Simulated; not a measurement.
Runs of the program on KMnF3. The structure is cubic, space group Pm-3m (No. 221). The conventional cell has a = 4.189 Å, b = 4.189 Å, c = 4.189 Å, α = 90.00°, β = 90.00°, γ = 90.00°. Mn (site symmetry m-3m) is surrounded by 6 F at 2.09 Å. Around K (site symmetry m-3m) lie 12 F at 2.96 Å. Around F (site symmetry 4/mmm) lie 2 Mn at 2.09 Å.

```csv
level,U,hubbard projectors,double counting,gap on the mesh (eV),pressure (GPa),moment (μB),relaxed volume (Å³/atom)
PBEsol+U,Mn d U = 2 eV,ortho-atomic (the default),fll (the default),(b),0.0,5.00,14.75
PBEsol,-,-,-,1.05,0.0,5.00,14.62
PBEsol+U,Mn d U = 4 eV,ortho-atomic (the default),fll (the default),2.48,0.0,5.00,14.89
PBEsol+U,Mn d U = 3 eV,ortho-atomic (the default),fll (the default),2.17,0.0,5.00,14.82
PBEsol+U,Mn d U = 6 eV,ortho-atomic (the default),fll (the default),3.03,0.0,5.00,15.03
PBEsol+U,Mn d U = 1 eV,ortho-atomic (the default),fll (the default),(a),0.0,5.00,14.69
PBEsol+U,Mn d U = 8 eV,ortho-atomic (the default),fll (the default),3.46,0.0,5.00,15.15
PBEsol+U,Mn d U = 5 eV,ortho-atomic (the default),fll (the default),2.77,0.0,5.00,14.96
```

Alike in all rows: task relaxation of cell and atoms; potentials or basis built-in PAW; spin collinear, ferromagnetic start; cell relaxed; k mesh 6 × 6 × 6; cutoff (eV) 420; smearing fermi-dirac 0.05 eV.

Task: Estimate the missing entries.

Result: (a) 1.45; (b) 1.82.

Caveats: the plane-wave basis is chosen anew once the cell has moved, so the energies of steps on either side of that aren't comparable; a cell with one magnetic atom can't hold antiferromagnetic order, which such compounds often take; the PAW data sets come from PBE, with cores solved anew for the run's functional, which leaves a small shift of forces and pressure; the magnetic or orbital state may not be the lowest (some runs).

A k mesh can miss the band edges.

Wall times with 5 atoms in the input: PBEsol cell relaxation, 28 s; PBEsol+U cell relaxation (7 runs), 26 to 47 s each. They ran on one thread of Intel Xeon at 2.3 GHz. Launch command: `dft run input.yaml --threads 1 --pin off --max-ram 3584MiB --backend cpu --events-out ev --progress --plain --runs-dir out`. This isn't a like-for-like benchmark. The hosts were shared with other jobs. The program was a development build.
